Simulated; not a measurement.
# CsLuS2: the band gap up the ladder of functionals

One table from this session's results is given with a row withheld; the runs are named, their logs left out.

Program: an electronic-structure code. PAW datasets, plane waves. Spin-unpolarised throughout; all numbers are computed.

**Starting point**

The cell was relaxed beforehand with r2SCAN.

The symmetry is P6_3/mmc (No. 194, hexagonal); conventional cell a = 3.998 Å, c = 16.040 Å, 27.75 Å³ an atom. Near Cs stand 6 S at 3.46 Å; near Lu stand 6 S at 2.72 Å; near S stand 3 Lu at 2.72 Å and 3 Cs at 3.46 Å.

Structure file:

Space group P6_3/mmc (No. 194). a = 3.998 Å, b = 3.998 Å, c = 16.040 Å, α = 90.00°, β = 90.00°, γ = 120.00°
```tsv
atom	site	symmetry	x	y	z
Cs	2c	-6m2	0.3333	0.6667	0.2500
Lu	2a	-3m.	0.0000	0.0000	0.5000
S	4f	3m.	0.3333	0.6667	0.9105
```

The first run:

input.yaml reads:

```yaml
crystal:
  lattice:
    - [3.9976333753, 0.0, 0.0]
    - [-1.9988166876, 3.462052058, 0.0]
    - [0.0, 0.0, 16.039701979]
  atoms:
    - { symbol: Cs, position: [0.3333333333, 0.6666666667, 0.25] }
    - { symbol: Cs, position: [0.6666666667, 0.3333333333, 0.75] }
    - { symbol: Lu, position: [0.0, 0.0, 0.5] }
    - { symbol: Lu, position: [0.0, 0.0, 0.0] }
    - { symbol: S, position: [0.3333333333, 0.6666666667, 0.910494506] }
    - { symbol: S, position: [0.6666666667, 0.3333333333, 0.089505494] }
    - { symbol: S, position: [0.6666666667, 0.3333333333, 0.410494506] }
    - { symbol: S, position: [0.3333333333, 0.6666666667, 0.589505494] }
kpoints:
  mp_grid: { grid: [12, 12, 2] }
  band_path:
    path:
      - [[0.0, 0.0, 0.0], [0.5, 1.832727099402e-17, 1.109528784055e-34], [0.3333333333333, 0.3333333333333, -5.147909905104e-34], [0.0, 0.0, 0.0], [-2.302196579594e-51, -3.045401043494e-51, 0.5], [0.5, 1.832727099402e-17, 0.5], [0.3333333333333, 0.3333333333333, 0.5], [-2.302196579594e-51, -3.045401043494e-51, 0.5]]
      - [[0.5, 1.832727099402e-17, 0.5], [0.5, 1.832727099402e-17, 1.109528784055e-34]]
      - [[0.3333333333333, 0.3333333333333, 0.5], [0.3333333333333, 0.3333333333333, -5.147909905104e-34]]
    npoints: 10
hamiltonian:
  xc: pbe
scf:
  occupations: { method: fermi_dirac, width: 0.02 }
  n_extra_bands: 6
output:
  forces: true
  stress: true
  eigenvalues: true
```

The run is started by

```bash
dft run input.yaml --threads 4 --pin off --max-ram 5529MiB --backend cpu --events-out ev --progress --plain --runs-dir out
```

Steps of the session up to this table: Band structure with PBE; r2SCAN; HSE06 at the same geometry; PBE+SOC at the same geometry; PBE0 at the same geometry.

One table of the session follows, with a row left open; its other results are not shown here.

| level | gap (eV) |
| --- | --- |
| PBE | ? |
| r2SCAN | 2.51 |
| HSE06 | 3.09 |
| PBE+SOC | 2.07 |
| PBE0 | 3.78 |

Q: Estimate the row for PBE from the others.

**Answer.** gap (eV): 2.13. In the column «gap (eV)» it lies between PBE+SOC (2.07) and r2SCAN (2.51).

Meshes: PBE 12×12×2, r2SCAN 12×12×2, HSE06 6×6×2, PBE+SOC 12×12×2, PBE0 6×6×2

What this shows: PBE+SOC gives the least gap, 2.07 eV, and PBE0 the largest, 3.78 eV. PBE reaches 69 % of the HSE06 value, and r2SCAN 81 %. PBE0 lies 0.69 eV above HSE06, which differs from it by screening the long-range exchange.

Limits of these values: Warnings in the runs' records: stress scf threshold loose, stress exchange threshold loose.

Time and hardware: 5 timed runs behind this (inputs of 8 atoms) needed 16 s to 5.2 min of wall time each (median 2.4 min), on 4 threads of Arm Neoverse V1. For example: PBE band structure, 16 s; r2SCAN single point, 21 s; PBE0 single point, 5.1 min; HSE06 single point, 5.2 min. The times give a sense of scale, and aren't a controlled comparison. The hosts were shared, and the program was a development build.
